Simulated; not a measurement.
Crystal: InGaP2.

```
In Ga P
1.0
     2.02737    1.17050    6.63434
    -2.02737    1.17050    6.63434
     0.00000   -2.34101    6.63434
In Ga P
1 1 2
Direct
  0.49975 0.49975 0.49975
  0.99978 0.99978 0.99978
  0.37004 0.37004 0.37004
  0.88043 0.88043 0.88043
```

The cell comes from a database or a generator and needn't be the stable form of this composition.

```yaml
Program: an electronic-structure code
Task: single point
Functional: PBE
Potentials_or_basis: built-in PAW
Cutoff: "420 eV (not typed: the program's choice for these potentials)"
k_mesh: 8 × 8 × 8
Occupations: fermi-dirac, width 0.05 eV
Spin: no spin polarisation
```

On this cell: pressure 0.1 GPa; largest force 0.062 eV/Å; band gap on the k mesh 0.55 eV, direct.

The same run follows on a disturbed copy (atoms moved at random, drawn with an rms of 0.05 Å):

```
In Ga P
1.0
     2.02737    1.17050    6.63434
    -2.02737    1.17050    6.63434
     0.00000   -2.34101    6.63434
In Ga P
1 1 2
Direct
  0.49638 0.50616 0.49474
  0.01189 0.01292 0.96955
  0.38687 0.36804 0.36760
  0.87934 0.88857 0.87555
```

Problem. What does the disturbed cell give?

Solution. The energy moves by +19.5 meV/atom; pressure 0.5 GPa; largest force 1.115 eV/Å; band gap on the k mesh 0.52 eV, direct.

Forces on the atoms (eV/Å):
```
In   0.009  0.018  0.534
Ga   0.184 -0.477  0.691
P   -0.213  0.461 -0.993
P    0.020 -0.002 -0.232
```

Stress tensor (GPa, compression positive):
```
-0.76  0.09 -0.17
 0.09 -0.31  0.28
-0.17  0.28  2.43
```

Caveats: spin-orbit coupling is left out, which moves the levels of the heavy elements.

A k mesh can miss the band edges.

Run times: of two timed runs behind this (PBE single point; inputs of 4 atoms), the shorter took 6.4 s of wall time and the longer 24 s, on 2 threads of Intel Xeon at 2.7 GHz. Launch command: `dft run input.yaml --threads 2 --pin off --max-ram 5120MiB --backend cpu --events-out ev --progress --plain --runs-dir out`. The hosts were shared with other jobs. The program was a development build.
